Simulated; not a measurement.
# HfV2

Method: PBE, scalar-relativistic; collinear spin; PAW, 420 eV, 8×8×8 k-mesh, Gaussian smearing of 0.05 eV; PAW files: the program's generated set soft_2.

```xyz
6
Lattice="0.0000 3.6594 3.6594 3.6594 0.0000 3.6594 3.6594 3.6594 0.0000" Properties=species:S:1:pos:R:3 pbc="T T T"
Hf    3.6594    3.6594    3.6594
Hf    5.4892    5.4892    5.4892
V     0.9149    0.9149    0.9149
V     0.9149    2.7446    2.7446
V     2.7446    2.7446    0.9149
V     2.7446    0.9149    2.7446
```

The chain of runs began from a cell as deposited in COD, expanded in volume.

The geometry is fixed. Moments are started on V in several ways. Signs follow the order of those atoms.

The starts:
- ferromagnetic
- no spin polarisation
- antiferromagnetic in the cell, signs ++--
- ferrimagnetic in the cell, signs +++-
- small parallel moments

Problem. Which start ends lowest, and how far above it lies the solution without spin polarisation?

Solution. Lowest, alike within 0.5 meV/atom: ferromagnetic; antiferromagnetic in the cell, signs ++-- (which ended parallel); ferrimagnetic in the cell, signs +++- (which ended parallel); small parallel moments, though «no spin polarisation» lies within 1.0 meV/atom, too near to part. Without spin polarisation the energy is 1.0 meV/atom higher.

```
                                    start  largest typed moment (μB)  ΔE (meV/atom)  gap on the mesh (eV)  P (GPa)  final spin moments (μB)
                            ferromagnetic                       0.17            0.0                 metal      0.0                   V 0.15
                     no spin polarisation                       0.00            1.0                 metal     -0.2                     none
antiferromagnetic in the cell, signs ++--                       1.00            0.0                 metal      0.0                  V -0.15
    ferrimagnetic in the cell, signs +++-                       1.00            0.0                 metal      0.0                   V 0.15
                   small parallel moments                       0.50            0.0                 metal      0.0                   V 0.15
```

These starts lost their opposed signs and ended with parallel moments: antiferromagnetic in the cell, signs ++--; ferrimagnetic in the cell, signs +++-.

Only orders that fit these small cells were tried, so the real crystal's order may be another.

No spin–orbit coupling, a notable omission for heavy elements. So small a moment in a metal hangs on mesh and smearing, and semilocal functionals can overstate it, so the real crystal may have none. Site moments are of spin, integrated over atomic spheres.

The polarised starts all converge to one weakly magnetic state with 0.15 μB on each V, the reversed sign in one run being only a global spin flip. Its energy is practically that of the nonmagnetic solution, so the calculation places cubic HfV2 near a Stoner instability rather than establishing ferromagnetism. V 3d states, broadened by V–V overlap and mixing with Hf 5d, favour itinerant magnetism over local moments. This probably explains why the imposed antiparallel patterns don't survive. The slightly negative pressure without polarisation fits the usual magnetovolume effect, in which spin polarisation weakens d bonding and favours a larger volume.

Experimentally, HfV2 is an enhanced paramagnet that becomes superconducting, not an established ferromagnet. The static moment is therefore probably an artefact of a mean-field treatment that leaves out the spin fluctuations able to suppress it. The compound also distorts from the cubic Laves structure on cooling, which may lower the density of states at the Fermi level, so the cubic result doesn't settle the magnetism of the low-temperature phase.

Run times: 6 of the runs behind this (inputs of 6 atoms) needed 2.8 s to 1.7 min of wall time each (median 20 s), on 4 threads of Arm Neoverse V2. Launch command: `dft run input.yaml --threads 4 --pin off --max-ram 7168MiB --backend cpu --events-out ev --progress --plain --runs-dir out`. The hosts were shared, so the times are rough. The program was a development build.
